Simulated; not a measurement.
Crystal: BaAs2Rh2.

```
Ba Rh As
1.0
    -2.03061    2.03061    6.53015
     2.03061   -2.03061    6.53015
     2.03061    2.03061   -6.53015
Ba Rh As
1 2 2
Cartesian
  0.0000 0.0000 0.0000
  2.0306 0.0000 3.2651
  0.0000 2.0306 3.2651
  0.0000 0.0000 8.4270
  0.0000 0.0000 4.6333
```

The cell is a database's computed one.

Base run:

| Quantity | Value |
| --- | --- |
| Program | unnamed code |
| Functional | LDA |
| Potentials or basis | built-in PAW |
| Cutoff | 420 eV |
| Density cutoff | 1680 eV |
| k mesh | 7 × 7 × 7 |
| Occupations | fermi-dirac, width 0.05 eV |
| Spin | spin-orbit coupling, no magnetisation |

Its results: band gap on the k mesh none (metal or under the smearing width); pressure -5.8 GPa; largest force 0.216 eV/Å.

After a change of settings the same cell gave: band gap on the k mesh none (metal or under the smearing width); pressure -0.6 GPa; largest force 0.024 eV/Å. Which change was it?
A. k mesh from 7 × 7 × 7 to 9 × 9 × 9; spin from spin-orbit coupling, no magnetisation to no spin polarisation; potential files from those of the base run to others of the same set
B. functional from LDA to r2SCAN; cutoff from 420 eV to 500 eV; density cutoff from 1680 eV to 2000 eV
C. functional from LDA to PBEsol

B.

Caveats: the PAW data sets come from PBE, with cores solved anew for the run's functional, which leaves a small shift of forces and pressure.

Not every run made on this cell is shown here.

Time and hardware: 4 timed runs behind this (inputs of 5 atoms) took 21 s to 3.6 min of wall time each, on 2 threads of AMD EPYC 9R45 (Zen 5) or Intel Xeon Platinum 8259CL (Skylake/Cascade Lake). Of these: LDA band structure, 21 s; PBEsol band structure with spin-orbit coupling, 3.6 min. This isn't a like-for-like benchmark. The hosts were shared, so the times are rough. The program was a development build.
